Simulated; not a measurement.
The system is BP.

```xyz
4
Lattice="3.1883 0.0000 0.0000 -1.5942 2.7612 0.0000 0.0000 0.0000 5.2901" Properties=species:S:1:pos:R:3 pbc="T T T"
P     0.0000    1.8408    1.9816
P     1.5942    0.9204    4.6267
B     0.0000    1.8408    0.0022
B     1.5942    0.9204    2.6472
```

Measurements of this composition are mostly on another form, of space group No. 216.

- Program: an electronic-structure code
- Task: relaxation of cell and atoms
- Functional: revPBE
- Potentials or basis: built-in PAW
- Cutoff: 420 eV (not typed: the program's choice for these potentials)
- k mesh: 7 × 7 × 4
- Occupations: fermi-dirac, width 0.05 eV
- Spin: no spin polarisation

At the start: volume 11.64 Å³/atom.

Task: How do energy, volume and symmetry change on relaxing?

Result: It ends after 6 steps and the volume is 11.92 Å³/atom (+2.4 %); space group P6_3mc (No. 186, to 0.05 Å).

The path:
| step | energy change (eV) | largest force (eV/Å) | volume (Å³) |
| --- | --- | --- | --- |
| 1 | 0.0000 | 0.0019 | 46.57 |
| 2 | -0.0100 | 0.0236 | 47.18 |
| 3 | -0.0120 | 0.0187 | 47.68 |
| 4 | -0.0122 | 0.0089 | 47.69 |
| 5 | -0.0123 | 0.0000 | 47.67 |
| 6 | -0.0132 | 0.0000 | 47.67 |

Final structure:
```cif
data_structure
_symmetry_space_group_name_H-M 'P 1'
_symmetry_Int_Tables_number 1
_cell_length_a 3.2147
_cell_length_b 3.2147
_cell_length_c 5.3265
_cell_angle_alpha 90.000
_cell_angle_beta 90.000
_cell_angle_gamma 120.000
_cell_volume 47.67
loop_
_atom_site_label
_atom_site_type_symbol
_atom_site_fract_x
_atom_site_fract_y
_atom_site_fract_z
_atom_site_occupancy
P1 P 0.33333 0.66667 0.37470 1
P2 P 0.66667 0.33333 0.87470 1
B1 B 0.33333 0.66667 0.00030 1
B2 B 0.66667 0.33333 0.50030 1
```

Caveat: the plane-wave basis is chosen anew once the cell has moved, so the energies of steps on either side of that aren't comparable; the PAW data sets come from PBE, with cores solved anew for the run's functional, which leaves a small shift of forces and pressure.

Run time: the revPBE cell relaxation behind this (4 atoms in its input) took 6.2 s (wall time) on 2 threads of Arm Neoverse V1, with a peak memory of 0.31 GiB. Launch command: `dft run input.yaml --threads 2 --pin off --max-ram 5632MiB --backend cpu --events-out ev --progress --plain --runs-dir out`. The host was shared, and the program was a development build.
